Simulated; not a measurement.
Input, command and steps of a relaxation.

```yaml
crystal:
  lattice:
    - [3.1755817866, 0.0, 0.0]
    - [0.0, 3.8817052064, 0.0]
    - [0.0, 0.0, 7.0805566536]
  atoms:
    - { symbol: Cu, position: [0.0, 0.5, 0.4648711281] }
    - { symbol: Cu, position: [0.5, 0.0, 0.5351288719] }
    - { symbol: Te, position: [0.0, 0.0, 0.227298277] }
    - { symbol: Te, position: [0.5, 0.5, 0.772701723] }
basis:
  ecutwfc: 420
kpoints:
  mp_grid: { grid: [16, 14, 8] }
hamiltonian:
  xc: pbesol
scf:
  occupations: { method: gaussian, width: 0.1 }
output:
  forces: true
  stress: true
  eigenvalues: true
relax:
  adjacent_minimum: "off"
  f_tol: 0.008
  max_steps: 40
  cell: { stress_tol: 0.015, fix: [a, b, gamma] }
```

```bash
dft run input.yaml --threads 1 --pin off --max-ram 2560MiB --backend cpu --events-out ev --progress --plain --runs-dir out
```

Level of theory: DFT PBEsol, scalar-relativistic, plane waves, PAW.

Of 4 frames 3 are shown, positions in Å and forces in eV/Å; the SCF threshold varies from step to step. Steps run on the plane waves of an earlier cell, with a Pulay correction in the pressure. The basis is chosen afresh for the last frame, the zero of the energies, and at times for earlier ones too; energy and pressure can step there, also at an unchanged geometry. Where two frames share a geometry here, they differ by under 2 meV/atom and 0.3 GPa.

```xyz
4
Lattice="3.1756 0.0000 0.0000 0.0000 3.8817 0.0000 0.0000 0.0000 7.0806" Properties=species:S:1:pos:R:3:forces:R:3 pbc="T T T" step=1 free_energy_over_end_meV_per_atom=0.16 pressure_GPa=1.03
Cu    0.0000    1.9409    3.2915    0.0000    0.0000   -0.0115
Cu    1.5878    0.0000    3.7890    0.0000    0.0000    0.0115
Te    0.0000    0.0000    1.6094    0.0000    0.0000   -0.0691
Te    1.5878    1.9409    5.4712    0.0000    0.0000    0.0691
4
Lattice="3.1756 0.0000 0.0000 0.0000 3.8817 0.0000 0.0000 0.0000 7.0681" Properties=species:S:1:pos:R:3:forces:R:3 pbc="T T T" step=2 free_energy_over_end_meV_per_atom=0.00 pressure_GPa=0.68
Cu    0.0000    1.9409    3.2835    0.0000    0.0000   -0.0110
Cu    1.5878    0.0000    3.7846    0.0000    0.0000    0.0110
Te    0.0000    0.0000    1.5935    0.0000    0.0000    0.0140
Te    1.5878    1.9409    5.4746    0.0000    0.0000   -0.0140
4
Lattice="3.1756 0.0000 0.0000 0.0000 3.8817 0.0000 0.0000 0.0000 7.0719" Properties=species:S:1:pos:R:3:forces:R:3 pbc="T T T" step=4 free_energy_over_end_meV_per_atom=0.00 pressure_GPa=0.72
Cu    0.0000    1.9409    3.2848    0.0000    0.0000   -0.0073
Cu    1.5878    0.0000    3.7870    0.0000    0.0000    0.0073
Te    0.0000    0.0000    1.5968    0.0000    0.0000    0.0013
Te    1.5878    1.9409    5.4751    0.0000    0.0000   -0.0013
```

It took 4 min on 1 thread of Arm Neoverse V2 (shared host), peak memory 1.1 GiB.

The cell holds layers, and where no dispersion correction was added their binding is poorly described.